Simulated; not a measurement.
Input and command of a calculation (plane waves; scalar-relativistic PAW potentials unless the input names others):

```yaml
crystal:
  lattice:
    - [-1.5782441613, 1.5802194356, 1.5782441613]
    - [1.5821947099, -1.5802194356, 1.5821947099]
    - [1.5782441613, 1.5802194356, -1.5782441613]
  atoms:
    - { symbol: MOx, position: [0.0, 0.0, 0.0] }
basis:
  ecutwfc: 420
kpoints:
  mp_grid: { grid: [26, 26, 26] }
hamiltonian:
  xc: pbe
scf:
  occupations: { method: gaussian, width: 0.15 }
  max_iter: 100
output:
  forces: true
  eigenvalues: true
  stress: true
```

```bash
dft run input.yaml --threads 1 --pin off --max-ram 2560MiB --backend cpu --events-out ev --progress --plain --runs-dir out
```

Task: What is wrong with this input?

Result: The program refuses it, because of an unknown element (crystal.atoms[0].symbol: "Mo" → "MOx"). With the sound run's settings it is accepted.

Abridged log:
```
Error: YAML parse error: error: line 7 column 17: `MOx` is not an element symbol (H … Og, case-exact)
 --> <input>:7:17
  |
5 |     - [1.5782441613, 1.5802194356, -1.5782441613]
6 |   atoms:
7 |     - { symbol: MOx, position: [0.0, 0.0, 0.0] }
  |                 ^ `MOx` is not an element symbol (H … Og, case-exact)
8 | basis:
9 |   ecutwfc: 420
  |
```